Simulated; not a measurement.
Crystal: YbAl3.

```
Yb Al
1.0
     4.29210    0.00000    0.00000
     0.00000    4.29210    0.00000
     0.00000    0.00000    4.29210
Yb Al
1 3
Direct
  0.00000 0.00000 0.00000
  0.50000 0.00000 0.50000
  0.50000 0.50000 0.00000
  0.00000 0.50000 0.50000
```

The cell comes from a database or a generator and needn't be the stable form of this composition.

| Item | Value |
| --- | --- |
| Program | unnamed code |
| Task | relaxation of cell and atoms |
| Functional | PBEsol |
| Dispersion | D4 |
| Potentials or basis | built-in PAW |
| Cutoff | 420 eV (not typed: the program's choice for these potentials) |
| k mesh | 6 × 6 × 6 |
| Occupations | fermi-dirac, width 0.05 eV |
| Spin | collinear spin, ferromagnetic start |
| Starting moments | [1.0, 0.0, 0.0, 0.0] μB |

At the start: volume 19.77 Å³/atom.

Q: Where does the relaxation end?

A: It ends after 6 steps and the volume is 17.89 Å³/atom (-9.5 %); space group Pm-3m (No. 221, to 0.05 Å); moment 0.00 μB per cell.

The path:
| step | energy change (eV) | largest force (eV/Å) | volume (Å³) |
| --- | --- | --- | --- |
| 1 | 0.0000 | 0.0000 | 79.07 |
| 2 | -0.1165 | 0.0000 | 67.89 |
| 3 | -0.1652 | 0.0000 | 72.18 |
| 4 | -0.1667 | 0.0000 | 71.60 |
| 5 | -0.1667 | 0.0000 | 71.55 |
| 6 | -0.1655 | 0.0000 | 71.55 |

Final structure:
```
Yb Al
1.0
     4.15157    0.00000    0.00000
     0.00000    4.15157    0.00000
     0.00000    0.00000    4.15157
Yb Al
1 3
Cartesian
  0.0000 0.0000 0.0000
  2.0758 0.0000 2.0758
  2.0758 2.0758 0.0000
  0.0000 2.0758 2.0758
```

Caveat: the plane-wave basis is chosen anew once the cell has moved, so the energies of steps on either side of that aren't comparable; without U or exact exchange the f levels are misplaced, which can close gaps and shift moments and volumes; the PAW data sets come from PBE, with cores solved anew for the run's functional, which leaves a small shift of forces and pressure; the starting moments weren't kept.

Run time: the PBEsol+D4 cell relaxation behind this (4 atoms in its input) took 5.8 s (wall time) on 2 threads of AMD EPYC 9R45 (Zen 5), with a peak memory of 0.45 GiB. Command: `dft run input.yaml --threads 2 --pin off --max-ram 5632MiB --backend cpu --events-out ev --progress --plain --runs-dir out`. The host was shared with other jobs. The program was a development build.
